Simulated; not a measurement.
# Hf3Ge under changes of volume

One of the cells (20.337 Å³/atom); the others are scaled copies at fixed shape and fractional positions:

```
Hf Ge
1.0
    -2.09397    2.09397    4.63807
     2.09397   -2.09397    4.63807
     2.09397    2.09397   -4.63807
Hf Ge
3 1
Cartesian
  0.0000 0.0000 4.6381
  2.0940 0.0000 2.3190
  0.0000 2.0940 2.3190
  0.0000 0.0000 0.0000
```

The cell comes from a database or a generator and needn't be the stable form of this composition.

- Program: an electronic-structure code
- Functional: r2SCAN
- Potentials or basis: all-electron LAPW, scalar-relativistic
- Cutoff: 227 eV (chosen from the basis error)
- Basis error allowed: 0.002 eV/atom
- k mesh: 9 × 9 × 9
- Occupations: fermi-dirac, width 0.05 eV
- Spin: no spin polarisation

| volume (Å³/atom) | energy over the lowest point (meV/atom) | pressure (GPa) |
| --- | --- | --- |
| 19.116 | ? | ? |
| 19.523 | 4.97 | 3.3 |
| 19.930 | 0.00 | 0.7 |
| 20.337 | 1.41 | -1.7 |
| 20.743 | 8.60 | -3.9 |
| 21.150 | 21.17 | -5.9 |
| 21.557 | 38.56 | -7.7 |

Problem. What does the run at 19.116 Å³/atom give?

Solution. Energy over the lowest point 16.93 meV/atom; pressure 6.2 GPa.

Worked out: A Birch-Murnaghan fit of order 3 (a polynomial in V^(-2/3)) to the other rows has its minimum at 20.04 Å³/atom with B0 = V·E''(V) = 121 GPa and B' = 3.5 at fixed shape and positions, which overstates the stiffness. It gives 16.93 meV/atom at 19.116 Å³/atom, against the run's 16.93, and -dE/dV = 6.2 GPa, against 6.2.

Energies are extrapolated to zero smearing.

Timing: 7 timed runs behind this (r2SCAN single point; inputs of 4 atoms) needed 76 to 86 s of wall time each (median 84 s), on 2 threads of Arm Neoverse V1. Launch command: `dft run input.yaml --threads 2 --pin off --max-ram 8192MiB --backend cpu --events-out ev --progress --plain --runs-dir out`. The hosts were shared, and the program was a development build.
